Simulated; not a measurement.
## Al$_{3}$V: one input, then a changed one

The cell is the one relaxed in the Materials Project (mp-2554), not relaxed further here; entries there can be hypothetical.

First run: DFT, LDA, all-electron PAW with datasets made for the crystal, scalar-relativistic.

Command: `dft run input.yaml --threads 1 --pin off --max-ram 4096MiB --backend cpu --events-out ev --progress --plain --runs-dir out` The run took about 140 s on 1 thread of a shared machine.

```yaml
crystal:
  lattice:
    - [-1.8707112942, 1.8707112942, 4.1189881939]
    - [1.8707112942, -1.8707112942, 4.1189881939]
    - [1.8707112942, 1.8707112942, -4.1189881939]
  atoms:
    - { symbol: Al, position: [0.5, 0.5, 0.0] }
    - { symbol: Al, position: [0.75, 0.25, 0.5] }
    - { symbol: Al, position: [0.25, 0.75, 0.5] }
    - { symbol: V, position: [0.0, 0.0, 0.0] }
kpoints:
  mp_grid: { grid: [15, 15, 15] }
  band_path:
    path:
      - [0.0, 0.0, 0.0]
      - [0.0, 0.0, 0.5]
      - [0.25, 0.25, 0.25]
      - [0.0, 0.5, 0.0]
      - [0.0, 0.0, 0.0]
      - [0.5, 0.5, -0.5]
      - [0.3015670694, 0.6984329306, -0.3015670694]
      - [-0.3015670694, 0.3015670694, 0.3015670694]
      - [0.0, 0.0, 0.0]
    npoints: 8
scf:
  occupations: { method: fermi_dirac, width: 0.05 }
hamiltonian:
  xc: lda
  pseudopotentials: { kind: all_electron, datasets: crystal }
output:
  forces: true
  stress: true
  eigenvalues: true
  efg: { contact_densities: true }
```

Result: converged; pressure -3.66 GPa; no gap on the k mesh; 11 SCF iterations.

The input is then changed:

```diff
@@ -25,4 +25,5 @@
 scf:
   occupations: { method: fermi_dirac, width: 0.05 }
+  convergence: { dr2_threshold: 1.0e-05 }
 hamiltonian:
   xc: lda
@@ -33,3 +34,5 @@
   eigenvalues: true
   efg: { contact_densities: true }
+basis:
+  xc_grid: 2
```

(1) What does the second run give?

## Answers

(1) It converged; energy at zero smearing 0.0 meV/atom from the first run; pressure -3.65 GPa; no gap on the k mesh; 10 SCF iterations.
